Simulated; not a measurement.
**Ga across functionals**

```
Ga
1.0
    -1.40400    1.40400    2.22900
     1.40400   -1.40400    2.22900
     1.40400    1.40400   -2.22900
Ga
1
Direct
  0.00000 0.00000 0.00000
```

The conventional cell has a = 2.808 Å, b = 2.808 Å, c = 4.458 Å, α = 90.00°, β = 90.00°, γ = 90.00°. Around Ga (atom 1) lie 12 Ga at 2.81 to 2.99 Å.

The cell is COD entry 9012723, as deposited and not checked against the literature; nothing was relaxed.

One fixed cell is solved with several functionals by all-electron LAPW, scalar-relativistically. A positive pressure means that the functional wants a larger cell.

Numerical set-up: a Γ-centred 16×16×16 k mesh, Fermi–Dirac smearing of 0.03 eV, basis error target 1 meV/atom, no spin polarisation.

(1) Order the settings by the pressure that they give at this fixed cell, lowest first.
A. r²SCAN
B. LDA
C. PBEsol
D. PBE

## Answers

(1) B (-1.49 GPa), C (0.64 GPa), A (1.14 GPa), D (4.50 GPa).

Run times: 4 timed runs behind this took 13 to 18 s of wall time each, on one thread of AMD EPYC 7B13 (Zen 3) or Intel Xeon Platinum 8488C (Sapphire Rapids). The hosts were shared with other jobs. The program was a development build.
